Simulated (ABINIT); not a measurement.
## HfTe2 in ABINIT: convergence with tolvrs

Input of the first run (tolvrs 0.01); the others differ in this setting and in those tied to it:

The input run.abi:

```
pp_dirpath "./"
pseudos "Hf.LDA_PW-JTH.xml, Te.LDA_PW-JTH.xml"

acell 7.5445428678 7.5445428679 13.2892395309
rprim
     1.0000000000     0.0000000000     0.0000000000
    -0.5000000000     0.8660254038     0.0000000000
     0.0000000000     0.0000000000     1.0000000000
ntypat 2
znucl 72 52
natom 3
typat 1 2 2
xred
     0.0000000000     0.0000000000     0.0000000000
     0.6666666667     0.3333333333     0.7526993500
     0.3333333333     0.6666666667     0.2473006500

ecut 17.0
pawecutdg 34.0

kptopt 1
ngkpt 8 8 4
nshiftk 1
shiftk 0.0 0.0 0.0

ixc 7

nband 16
occopt 6
tsmear 0.1 eV

nstep 100
tolvrs 0.01

iomode 3
prtwf 0
prtden 0
prteig 0
prtebands 0
enunit 2
```

Potentials or basis: JTH PAW LDA v2.0.

Run with:

```bash
$ abinit run.abi > log 2>&1
```

The cell is a database's computed one.

Hardware: 1 thread of Arm Neoverse N1 (shared host).

The values tried are 0.01, 0.001, 0.0001, 1e-05, 1e-06, 1e-08, 1e-10, 1e-13, loosest first. From which on does the largest force stay within 0.005 eV/Å of the tightest run that finished?

From 0.0001 on.

```tsv
tolvrs	energy less the tightest run (meV/atom)	pressure (GPa)	largest force (eV/Å)	SCF cycles	CPU time (s)	peak memory (GiB)
0.01	-0.07	-4.36	0.219	5	32	0.13
0.001	-0.05	-5.46	0.260	6	36	0.13
0.0001	0.00	-4.11	0.232	7	41	0.13
1e-05	0.00	-3.89	0.228	9	50	0.13
1e-06	0.00	-3.89	0.228	9	49	0.13
1e-08	0.00	-3.85	0.230	12	66	0.13
1e-10	0.00	-3.85	0.230	13	67	0.13
1e-13	0.00	-3.85	0.230	16	81	0.13
```

Against the tightest run, the energy stays within 1 meV/atom from 0.01 on; the pressure stays within 0.1 GPa from 1e-05 on. The tightest run that finished is the yardstick and may itself not be fully converged.

The run has no spin-orbit coupling, so splittings on Hf, Te are missing.
